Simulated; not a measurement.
## Two-dimensional strain map in Nb₂O₅

Method: DFT r2SCAN, scalar-relativistic, plane waves, PAW. The runs took a 500 eV cutoff, a Γ-centred 6×6×6 mesh and Gaussian smearing (0.05 eV). No spin polarisation. Energies are free energies at this smearing, counted from the undisturbed cell; pressure is positive in compression.

The starting cell (relaxed at this level; it needn't be the usual structure):

```
Nb O
1.0
     6.44747   -1.91193    0.00769
     6.44747    1.91193    0.00769
    -0.05359    0.00000    3.98238
Nb O
2 5
Direct
  0.85365 0.85365 0.93349
  0.14635 0.14635 0.06651
  0.85121 0.85121 0.48794
  0.14879 0.14879 0.51206
  0.00000 0.00000 0.00000
  0.68479 0.68479 0.00397
  0.31521 0.31521 0.99603
```

The cell is strained by p along both x and y and by q along z, fractional coordinates fixed. Points are written (p, q).

Energy above the undisturbed cell in meV/atom (a dash: not computed):

```
 p \ q  -0.080  -0.040  0.000  0.040  0.080
-0.080   705.3   482.0  395.2  404.9  480.9
-0.040   355.1       –   86.6      –  202.3
 0.000   233.0    51.1    0.0   39.8  141.3
 0.040   270.9       –      –      –      –
 0.080   418.3       –  238.7      –  419.7
```

Pressure in GPa:

```
 p \ q  -0.080  -0.040  0.000  0.040  0.080
-0.080    90.1    67.1   50.0   37.5   28.4
-0.040    53.4       –   19.9      –    2.6
 0.000    28.5    11.9    0.0   -8.3  -13.9
 0.040    11.8       –      –      –      –
 0.080     1.0       –  -20.4      –  -30.0
```

Gap on the k-mesh in eV:

```
 p \ q  -0.080  -0.040  0.000  0.040  0.080
-0.080    3.50    3.20   2.82   2.44   2.06
-0.040    3.32       –   2.88      –   2.16
 0.000    3.13    2.93   2.74   2.53   2.21
 0.040    2.92       –      –      –      –
 0.080    2.67       –   2.33      –   2.02
```

Timing: 17 of the runs behind this (r2SCAN single point; inputs of 7 atoms) took 14 to 25 s of wall time each (median 17 s), on 2 threads of Arm Neoverse V2 or Intel Xeon Platinum 8259CL (Skylake/Cascade Lake). Launch command: `dft run input.yaml --threads 2 --pin off --max-ram 5120MiB --backend cpu --events-out ev --progress --plain --runs-dir out`. The hosts were shared, and the program was a development build.
